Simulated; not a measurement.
Input, command and steps of a relaxation.

```yaml
crystal:
  lattice:
    - [3.8810974657, 0.0, 0.0]
    - [-1.9405487328, 3.3611289999, 0.0]
    - [0.0, 0.0, 6.3938254019]
  atoms:
    - { symbol: Ga, position: [0.6666666667, 0.3333333333, 0.4999503396] }
    - { symbol: Ga, position: [0.3333333333, 0.6666666667, -4.96604e-05] }
    - { symbol: P, position: [0.6666666667, 0.3333333333, 0.8740496604] }
    - { symbol: P, position: [0.3333333333, 0.6666666667, 0.3740496604] }
basis:
  ecutwfc: 420
kpoints:
  mp_grid: { grid: [12, 12, 4] }
hamiltonian:
  xc: pbe
  dispersion: d3bj
scf:
  occupations: { method: gaussian, width: 0.02 }
output:
  forces: true
  stress: true
  eigenvalues: true
relax:
  adjacent_minimum: "off"
  f_tol: 0.005
  max_steps: 50
  cell: { stress_tol: 0.05 }
```

```bash
dft run input.yaml --threads 1 --pin off --max-ram 2560MiB --backend cpu --events-out ev --progress --plain --runs-dir out
```

All numbers below come from DFT PBE+D3(BJ), scalar-relativistic, plane waves, PAW.

Of 5 frames 5 are shown, positions in Å and forces in eV/Å; the SCF threshold varies from step to step. Steps run on the plane waves of an earlier cell, with a Pulay correction in the pressure. The basis is chosen afresh for the last frame, the zero of the energies, and at times for earlier ones too; energy and pressure step there, also at an unchanged geometry.

```xyz
4
Lattice="3.8811 0.0000 0.0000 -1.9405 3.3611 0.0000 0.0000 0.0000 6.3938" Properties=species:S:1:pos:R:3:forces:R:3 pbc="T T T" step=1 free_energy_over_end_meV_per_atom=5.40 pressure_GPa=-2.52
Ga    1.9405    1.1204    3.1966    0.0000    0.0000    0.0041
Ga    0.0000    2.2408   -0.0003    0.0000    0.0000    0.0041
P     1.9405    1.1204    5.5885    0.0000    0.0000   -0.0041
P     0.0000    2.2408    2.3916    0.0000    0.0000   -0.0041
4
Lattice="3.8490 0.0000 0.0000 -1.9245 3.3334 0.0000 0.0000 0.0000 6.3482" Properties=species:S:1:pos:R:3:forces:R:3 pbc="T T T" step=2 free_energy_over_end_meV_per_atom=0.28 pressure_GPa=-0.71
Ga    1.9245    1.1111    3.1749    0.0000    0.0000   -0.0002
Ga    0.0000    2.2222    0.0008    0.0000    0.0000   -0.0002
P     1.9245    1.1111    5.5475    0.0000    0.0000    0.0002
P     0.0000    2.2222    2.3734    0.0000    0.0000    0.0002
4
Lattice="3.8375 0.0000 0.0000 -1.9187 3.3234 0.0000 0.0000 0.0000 6.3278" Properties=species:S:1:pos:R:3:forces:R:3 pbc="T T T" step=3 free_energy_over_end_meV_per_atom=-0.16 pressure_GPa=0.04
Ga    1.9187    1.1078    3.1647    0.0000    0.0000    0.0009
Ga    0.0000    2.2156    0.0008    0.0000    0.0000    0.0009
P     1.9187    1.1078    5.5297    0.0000    0.0000   -0.0009
P     0.0000    2.2156    2.3658    0.0000    0.0000   -0.0009
4
Lattice="3.8379 0.0000 0.0000 -1.9189 3.3237 0.0000 0.0000 0.0000 6.3298" Properties=species:S:1:pos:R:3:forces:R:3 pbc="T T T" step=4 free_energy_over_end_meV_per_atom=-0.16 pressure_GPa=0.00
Ga    1.9189    1.1079    3.1659    0.0000    0.0000    0.0001
Ga    0.0000    2.2158    0.0009    0.0000    0.0000    0.0001
P     1.9189    1.1079    5.5313    0.0000    0.0000   -0.0001
P     0.0000    2.2158    2.3664    0.0000    0.0000   -0.0001
4
Lattice="3.8379 0.0000 0.0000 -1.9189 3.3237 0.0000 0.0000 0.0000 6.3298" Properties=species:S:1:pos:R:3:forces:R:3 pbc="T T T" step=5 free_energy_over_end_meV_per_atom=0.00 pressure_GPa=0.00
Ga    1.9189    1.1079    3.1659    0.0000    0.0000    0.0001
Ga    0.0000    2.2158    0.0009    0.0000    0.0000    0.0001
P     1.9189    1.1079    5.5313    0.0000    0.0000   -0.0001
P     0.0000    2.2158    2.3664    0.0000    0.0000   -0.0001
```

Time: 60 s on 1 thread of Arm Neoverse V1, on a shared host, peak memory 0.37 GiB.